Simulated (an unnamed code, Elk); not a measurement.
## Deforming InSe

```yaml
crystal:
  lattice:
    - [2.00000, 1.15470, 8.31667]
    - [-2.00000, 1.15470, 8.31667]
    - [0.00000, -2.30940, 8.31667]
  atoms:
    - { symbol: In, position: [0.00000, 0.00000, 0.00000] }
    - { symbol: In, position: [0.11220, 0.11220, 0.11220] }
    - { symbol: Se, position: [0.61550, 0.61550, 0.61550] }
    - { symbol: Se, position: [0.83000, 0.83000, 0.83000] }
```

Atoms are numbered in the order listed.

The cell is COD entry 1534648, which may be a prediction rather than a measurement; nothing was relaxed.

No spin–orbit coupling, which matters for the heavy atoms here.

Method: Elk 11.2.3 with local patches, DFT, PBE, all-electron APW+lo, Dirac cores, scalar-relativistic bands.

The runs use a Γ-centred 7×7×7 k mesh, Fermi–Dirac smearing of 0.0272 eV, R·Kmax = 8 on the mean sphere radius, lmax = 10, no spin polarisation; the unnamed code's LAPW agrees with Elk's plain run of this crystal within 0.15 eV in the gap (where the two part, Elk's levels and gaps are left out).

x, y and z are the Cartesian axes of the cell as listed; fractional coordinates follow a strain, and an engineering shear is twice the off-diagonal strain component.

(1) With this change (equal xy, yz and zx engineering shear strains of -3 %), what becomes of the gap?

Answers

(1) Gap on the k mesh 0.73 → 0.70 eV.

Wall-clock times with 4 atoms in the input: unnamed code, 2.8 min. They ran on one thread of various Arm Neoverse and Intel Xeon processors. Each time covers all that its run computed. The hosts were shared, so the times are rough. The unnamed code was a development build.
